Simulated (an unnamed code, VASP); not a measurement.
One calculation of BP, two programs

The input INCAR:

```
SYSTEM = BP
PREC = Accurate
ENCUT = 520
EDIFF = 1E-6
ISMEAR = 0
SIGMA = 0.05
LREAL = .FALSE.
LASPH = .TRUE.
NELM = 100
ALGO = Fast
ISIF = 2
LWAVE = .FALSE.
LCHARG = .FALSE.
GGA = PS
NBANDS = 16
```

Contents of KPOINTS:

```
Automatic mesh
0
G
  12 12 6
  0 0 0
```

Contents of POSCAR:

```
BP
1.0
    3.1789465825      0.0000000000      0.0000000000
   -1.5894732913      2.7530484977      0.0000000000
    0.0000000000      0.0000000000      5.2749515351
B P
2 2
Direct
    0.6163843645      0.2965241334      0.5004724161
    0.3836156355      0.7034758666      0.0004724161
    0.7197586185      0.3721993395      0.8745275839
    0.2802413815      0.6278006605      0.3745275839
```

Input for the unnamed code:

```yaml
crystal:
  lattice:
    - [3.1789465825, 0.0, 0.0]
    - [-1.5894732913, 2.7530484977, 0.0]
    - [0.0, 0.0, 5.2749515351]
  atoms:
    - { symbol: B, position: [0.6163843645, 0.2965241334, 0.5004724161] }
    - { symbol: B, position: [0.3836156355, 0.7034758666, 0.0004724161] }
    - { symbol: P, position: [0.7197586185, 0.3721993395, 0.8745275839] }
    - { symbol: P, position: [0.2802413815, 0.6278006605, 0.3745275839] }
basis:
  ecutwfc: 520.0
kpoints:
  mp_grid: { grid: [12, 12, 6] }
hamiltonian:
  xc: pbesol
scf:
  occupations: { method: gaussian, width: 0.05 }
output:
  forces: true
  stress: true
  eigenvalues: true
```

Change from the starting cell: mode 4 frozen in at -0.107 Å and mode 5 at -0.107 Å (largest displacements).

Alike in both runs: task single point; functional PBEsol; k mesh 12 × 12 × 6; occupations gaussian, width 0.05 eV; no spin polarisation.

|  | VASP | unnamed code |
| --- | --- | --- |
| version | VASP 6.6.1 | unnamed code |
| potentials or method | VASP PAW PBE potentials, release 64 (B, P) | scalar-relativistic, plane waves, PAW |
| plane-wave cutoff (eV) | 520 | 520 |
| valence electrons in the cell | 16 | 16 |

|  | VASP | unnamed code | unnamed code less VASP |
| --- | --- | --- | --- |
| gap on the k mesh at the Fermi level (eV) | 0.69 | 0.70 | +0.009 |
| least direct gap on the mesh (eV) | 2.64 | 2.64 | +0.006 |
| pressure (GPa) | -0.5 | -0.6 | -0.12 |
| largest component of the traceless stress (GPa) | 0.89 | 0.87 | -0.020 |
| rms of the force components (eV/Å) | 0.350 | 0.350 | +0.0002 |

Atom by atom the forces differ by 0.001 eV/Å (rms over components). With one functional, cell and mesh, what is left measures potentials, basis and numerics.

Caveats: the PAW data sets were made with another functional, which shifts forces and pressure a little (VASP). A k mesh can miss the band edges.

Run times:

- unnamed code: 14 s of wall time on 1 thread of an Intel Xeon Platinum 8488C (Sapphire Rapids), started by `dft run input.yaml --threads 1 --pin off --max-ram 2048MiB --backend cpu --events-out ev --progress --plain --runs-dir out`.

Each run was timed once on a shared host, so it is rough. A time includes anything else that the run computed. The unnamed code was a development build.
